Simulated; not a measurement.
AlGaAs₂ (R3m) under several functionals

Plane-wave DFT with scalar-relativistic PAW potentials. The same structure was relaxed (cell and atoms, symmetry kept) in separate runs at each level. Whether it is the stable form of this composition wasn't checked. No spin polarisation.

```csv
level,cutoff (eV),k mesh,V (Å³/atom),a (Å),c (Å),gap (eV),B0 (GPa)
LDA,420,12×12×12,22.158,3.972,19.457,0.86,–
PBEsol,420,12×12×12,22.767,4.009,19.633,0.82,71
PBE+D3(BJ),420,12×12×12,22.794,4.010,19.640,0.89,–
r2SCAN,500,12×12×12,22.825,4.012,19.651,1.34,74
```

Where does PBE (420 eV, k mesh 12×12×12) fall?

V (Å³/atom) 23.607, a (Å) 4.057, c (Å) 19.872, gap (eV) 0.68, B0 (GPa) 64. Its volume is the largest of the set. The usual order of volumes, LDA < PBEsol < PBE, holds here (22.158, 22.767, 23.607 Å³/atom). As a rule LDA overbinds; PBEsol, built on the gradient expansion of slowly varying densities, lies between LDA and PBE; PBE's stronger gradient term for exchange weakens bonds. Adding D3 to PBE changes the volume by -3.4 %; the term is attractive, so it pulls cells in. r2SCAN lies 3.3 % under PBE in volume. B0 goes from 70.6 to 64.0 GPa as the volume grows by 3.7 %; on one curve with B' = 4.5 the volume alone, B ∝ V^(−B'), would give 60.1 GPa, and the rest of the difference is the functional's own stiffness. Each gap belongs to its own cell, so it mixes the functional's effect with that of the volume; gaps are the least found on the k mesh or on a band path.

Time and hardware: 20 of the runs behind this (inputs of 4 atoms) took 50 s to 2.3 min of wall time each (median 77 s), on 1 to 4 threads of various AMD EPYC, Arm Neoverse and Intel Xeon processors. Among them: PBE+D3(BJ) cell relaxation, 53 s on one thread; r2SCAN cell relaxation, 2.3 min on one thread. The times give a sense of scale, and aren't a controlled comparison. The hosts were shared with other jobs. The program was a development build.
